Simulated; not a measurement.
**Te2AuI: input and output**

input.yaml

```yaml
crystal:
  lattice:
    - [4.098187, 0.0, 0.0]
    - [0.0, 12.709835, 0.0]
    - [0.0, 0.0, 4.790312]
  atoms:
    - { symbol: Te, position: [0.5, 0.08158, 0.19745] }
    - { symbol: Te, position: [0.5, 0.41842, 0.19745] }
    - { symbol: Te, position: [0.5, 0.91842, 0.80255] }
    - { symbol: Te, position: [0.5, 0.58158, 0.80255] }
    - { symbol: Au, position: [0.0, 0.0, 0.5] }
    - { symbol: Au, position: [0.0, 0.5, 0.5] }
    - { symbol: I, position: [0.0, 0.25, 0.73103] }
    - { symbol: I, position: [0.0, 0.75, 0.26897] }
  symmetry: { tolerance: 0.0003 }
kpoints:
  mp_grid: { grid: [8, 3, 7], shift: [0, 0, 0] }
  band_path:
    path:
      - [0.0, 0.0, 0.0]
      - [0.0, -0.5, 0.0]
      - [-0.5, -0.5, 0.0]
      - [-0.5, 0.0, 0.0]
      - [0.0, 0.0, 0.0]
      - [0.0, 0.0, -0.5]
      - [0.0, -0.5, -0.5]
      - [-0.5, -0.5, -0.5]
      - [-0.5, 0.0, -0.5]
      - [0.0, 0.0, -0.5]
      - [0.0, -0.5, 0.0]
    npoints: 6
magnetization:
  spin_polarized: false
scf:
  occupations: { method: fermi_dirac }
  lower_state_search: "off"
  max_iter: 200
hamiltonian:
  pseudopotentials: { kind: paw }
  xc: pbe
basis:
  ecutwfc: 420
  fft_grid_basis: typed
output:
  forces: true
  stress: true
  eigenvalues: true
  bader: true
  populations: true
  elf: true
  write_potential: true
  volumetric_format: npy
  dos:
    e_range: [-12, 8]
    de: 0.05
    projected: { site_lists: { Au: [Au], I: [I], Te: [Te] } }
checkpoint:
  read: saved_state
```

The run starts from an earlier solution of this cell. 

Output (shortened):

```
SCF iter   1: F=—  Δρ=6.57e-4  dr2=1.87e-3
SCF iter   2: F=—  Δρ=6.09e-4  dr2=2.78e-3
SCF iter   3: F=—  Δρ=1.12e-4  dr2=4.61e-5
SCF iter   4: F=—  Δρ=2.62e-5  dr2=1.65e-6
SCF iter   5: F=—  Δρ=6.34e-6  dr2=1.30e-7
SCF iter   6: F=-69245.1298 eV  Δρ=1.77e-6  dr2=5.90e-9
Free energy (F): -69245.1298 eV
Harris-Foulkes:  -69245.1298 eV  (|F-HF|=6.07e-9)
Internal energy: -69245.0908 eV  (E = F + TS)
E sigma→0 (E₀):  -69245.1103 eV
Entropy (-TS):   -0.0390 eV (-4.878 meV/atom)
Fermi energy:    9.6279 eV
--- Forces (eV/Å), atoms counted from 1 ---
  atom   1  Te     0.0000     0.0924    -0.0650
  atom   2  Te     0.0000    -0.0924    -0.0650
  atom   3  Te     0.0000    -0.0924     0.0650
  atom   4  Te     0.0000     0.0924     0.0650
  atom   5  Au     0.0000     0.0000     0.0000
  atom   6  Au     0.0000     0.0000     0.0000
  atom   7  I      0.0000     0.0000     0.0493
  atom   8  I      0.0000     0.0000    -0.0493
--- Stress (GPa, compression-positive) ---
        1.6070       0.0000       0.0000
        0.0000       1.3485       0.0000
        0.0000       0.0000       1.2937
  P = ⅓ Tr σ = 1.4164 GPa (14.164 kbar)
--- Löwdin populations: 8 sites ---
  site symbol       q [e]
     0     Te     15.8605
     1     Te     15.8605
     2     Te     15.8605
     3     Te     15.8605
     4     Au     18.5577
     5     Au     18.5577
     6      I     17.4224
     7      I     17.4224
  spilling = 0.0044 (of n_electrons = 136.0000)
```

Absolute energies hang on the potentials; compare differences alone.

Origin: a database entry at a rescaled volume.

Run time: the run behind this (8 atoms in its input) took 2.5 min (wall time) on one thread (processor not recorded). The program was a development build.
